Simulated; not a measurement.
## LuHg: computed DOS

```xyz
2
Lattice="3.6070 0.0000 0.0000 0.0000 3.6070 0.0000 0.0000 0.0000 3.6070" Properties=species:S:1:pos:R:3 pbc="T T T"
Lu    1.8035    1.8035    1.8035
Hg    0.0000    0.0000    0.0000
```

The cell is COD entry 1523433, as deposited and not checked against the literature; nothing was relaxed.

No spin–orbit coupling, which matters for the heavy atoms here.

Level of theory: DFT, PBE, all-electron LAPW, scalar-relativistic.

Settings: a Γ-centred 11×11×11 k mesh, Fermi–Dirac smearing of 0.08 eV, basis error target 1 meV/atom, no spin polarisation.

States per eV and cell, averaged over 0.6 eV, from -8.8 to 4.2 eV, with energies (bin centres) from the Fermi level; empty bins are left out. The partial columns, the largest 4 alone, are projections on Löwdin-orthogonalised atomic shells (those that the program's projection atoms carry: the occupied ones and, for some elements, an empty d or f shell; other empty shells have no column), summed over atoms of an element. Weights on diffuse s and p shells depend on that basis and aren't pure angular character.

```json
{"E (eV)": "-8.6", "total": "0.08", "Lu 4f": "0.00", "Hg 5d": "0.00", "Lu 5d": "0.00", "Hg 6s": "0.04"}
{"E (eV)": "-8.0", "total": "6.21", "Lu 4f": "0.03", "Hg 5d": "5.45", "Lu 5d": "0.22", "Hg 6s": "0.22"}
{"E (eV)": "-7.4", "total": "10.00", "Lu 4f": "0.06", "Hg 5d": "9.48", "Lu 5d": "0.24", "Hg 6s": "0.14"}
{"E (eV)": "-6.8", "total": "1.16", "Lu 4f": "0.01", "Hg 5d": "0.87", "Lu 5d": "0.04", "Hg 6s": "0.14"}
{"E (eV)": "-6.2", "total": "0.61", "Lu 4f": "0.13", "Hg 5d": "0.08", "Lu 5d": "0.07", "Hg 6s": "0.22"}
{"E (eV)": "-5.6", "total": "23.65", "Lu 4f": "22.89", "Hg 5d": "0.17", "Lu 5d": "0.14", "Hg 6s": "0.33"}
{"E (eV)": "-5.0", "total": "1.07", "Lu 4f": "0.17", "Hg 5d": "0.11", "Lu 5d": "0.28", "Hg 6s": "0.44"}
{"E (eV)": "-4.4", "total": "0.40", "Lu 4f": "0.02", "Hg 5d": "0.03", "Lu 5d": "0.18", "Hg 6s": "0.17"}
{"E (eV)": "-3.8", "total": "0.24", "Lu 4f": "0.00", "Hg 5d": "0.01", "Lu 5d": "0.11", "Hg 6s": "0.06"}
{"E (eV)": "-3.2", "total": "0.29", "Lu 4f": "0.00", "Hg 5d": "0.01", "Lu 5d": "0.12", "Hg 6s": "0.04"}
{"E (eV)": "-2.6", "total": "0.43", "Lu 4f": "0.00", "Hg 5d": "0.02", "Lu 5d": "0.18", "Hg 6s": "0.04"}
{"E (eV)": "-2.0", "total": "1.05", "Lu 4f": "0.00", "Hg 5d": "0.03", "Lu 5d": "0.57", "Hg 6s": "0.04"}
{"E (eV)": "-1.4", "total": "1.22", "Lu 4f": "0.00", "Hg 5d": "0.04", "Lu 5d": "0.74", "Hg 6s": "0.04"}
{"E (eV)": "-0.8", "total": "0.98", "Lu 4f": "0.00", "Hg 5d": "0.02", "Lu 5d": "0.60", "Hg 6s": "0.04"}
{"E (eV)": "-0.2", "total": "1.17", "Lu 4f": "0.00", "Hg 5d": "0.03", "Lu 5d": "0.82", "Hg 6s": "0.04"}
{"E (eV)": "0.4", "total": "1.53", "Lu 4f": "0.00", "Hg 5d": "0.04", "Lu 5d": "1.33", "Hg 6s": "0.03"}
{"E (eV)": "1.0", "total": "2.03", "Lu 4f": "0.00", "Hg 5d": "0.04", "Lu 5d": "1.57", "Hg 6s": "0.07"}
{"E (eV)": "1.6", "total": "1.91", "Lu 4f": "0.00", "Hg 5d": "0.03", "Lu 5d": "1.42", "Hg 6s": "0.07"}
{"E (eV)": "2.2", "total": "1.65", "Lu 4f": "0.00", "Hg 5d": "0.03", "Lu 5d": "1.19", "Hg 6s": "0.04"}
{"E (eV)": "2.8", "total": "1.14", "Lu 4f": "0.00", "Hg 5d": "0.03", "Lu 5d": "0.81", "Hg 6s": "0.03"}
{"E (eV)": "3.4", "total": "2.21", "Lu 4f": "0.00", "Hg 5d": "0.06", "Lu 5d": "1.81", "Hg 6s": "0.02"}
{"E (eV)": "4.0", "total": "1.31", "Lu 4f": "0.00", "Hg 5d": "0.02", "Lu 5d": "0.91", "Hg 6s": "0.08"}
```

Q: Which of the resolved shells contributes most within 0.3 eV of the Fermi level?

A: Lu 5d, with 79 % of all states there; Hg 5d follows with 3 %.

Q: Where is the centre of the filled Lu 4f states between -14 eV and the top of the filled states?

A: -5.61 eV from the Fermi level.

Timing: the run behind this (2 atoms in its input) needed 19 s (wall time) on one thread (processor not recorded). The program was a development build.
